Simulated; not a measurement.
**Energy landscape near a CsCl structure**

Level of theory: DFT PBE, scalar-relativistic, plane waves, PAW.

Settings: cutoff 420 eV, Γ-centred mesh 6×6×6 on the computed 2-atom cell, Gaussian smearing of 0.02 eV; no spin polarisation.

Reference cell:

```
CELL_PARAMETERS angstrom
0.00000 3.51000 3.51000
3.51000 0.00000 3.51000
3.51000 3.51000 0.00000
ATOMIC_POSITIONS crystal
Cs 0.00000 0.00000 0.00000
Cl 0.50000 0.50000 0.50000
```

Each variant moves atoms of this cell by the vectors given, if any (Å), and then applies a symmetric strain (tensor components, Cartesian axes). The reference cell isn't relaxed at this level. Energies are per atom at zero smearing, counted from the lowest variant. Pressure is positive in compression.

1. strain (xx yy zz yz xz xy, %) -4.02 -2.52 -2.52 0.21 0.79 -0.79; moves: Cs1 (0.000, 0.106, 0.106); Cl2 (0.000, -0.106, -0.106)
2. no strain; moves: Cs1 (0.124, -0.017, 0.082)
3. no strain; moves: Cl2 (0.000, 0.000, 0.090)
4. strain (xx yy zz yz xz xy, %) 4.09 4.09 4.09 0.00 0.00 0.00
5. strain (xx yy zz yz xz xy, %) 6.26 3.78 3.78 -2.00 0.22 -0.22; moves: Cs1 (0.023, -0.039, 0.039); Cl2 (-0.023, 0.039, -0.039)
6. strain (xx yy zz yz xz xy, %) -3.37 0.79 -3.39 -1.83 -0.24 3.00; moves: Cs1 (0.121, 0.191, -0.106); Cl2 (-0.121, -0.191, 0.106)
7. strain (xx yy zz yz xz xy, %) -2.20 -2.20 -2.20 0.00 0.00 0.00
8. strain (xx yy zz yz xz xy, %) 3.02 3.02 3.02 0.00 0.00 0.00

```json
{"variant": "1", "ΔE (meV/atom)": "52.1", "P (GPa)": "2.36", "largest force (eV/Å)": "0.39", "gap on mesh (eV)": "5.09", "space group": "C2"}
{"variant": "2", "ΔE (meV/atom)": "3.2", "P (GPa)": "0.40", "largest force (eV/Å)": "0.14", "gap on mesh (eV)": "4.90", "space group": "P1"}
{"variant": "3", "ΔE (meV/atom)": "0.0", "P (GPa)": "0.35", "largest force (eV/Å)": "0.08", "gap on mesh (eV)": "4.90", "space group": "I4mm"}
{"variant": "4", "ΔE (meV/atom)": "11.3", "P (GPa)": "-0.92", "largest force (eV/Å)": "0.00", "gap on mesh (eV)": "4.57", "space group": "Fm-3m"}
{"variant": "5", "ΔE (meV/atom)": "18.8", "P (GPa)": "-0.97", "largest force (eV/Å)": "0.05", "gap on mesh (eV)": "4.51", "space group": "Cm"}
{"variant": "6", "ΔE (meV/atom)": "92.4", "P (GPa)": "2.58", "largest force (eV/Å)": "0.63", "gap on mesh (eV)": "4.97", "space group": "P1"}
{"variant": "7", "ΔE (meV/atom)": "12.5", "P (GPa)": "1.40", "largest force (eV/Å)": "0.00", "gap on mesh (eV)": "5.07", "space group": "Fm-3m"}
{"variant": "8", "ΔE (meV/atom)": "3.9", "P (GPa)": "-0.67", "largest force (eV/Å)": "0.00", "gap on mesh (eV)": "4.66", "space group": "Fm-3m"}
```

Spin-orbit coupling is left out, which matters for the bands of heavy elements.

This rock-salt form isn't the usual stable structure of the compound.

Run times: 8 timed runs behind this (PBE single point; inputs of 2 atoms) needed 3.6 to 22 s of wall time each (median 13 s), on one thread (processor not recorded). Launch command: `dft run input.yaml --threads 1 --pin off --max-ram 1331MiB --backend cpu --events-out ev --progress --plain --runs-dir out`. The program was a development build.
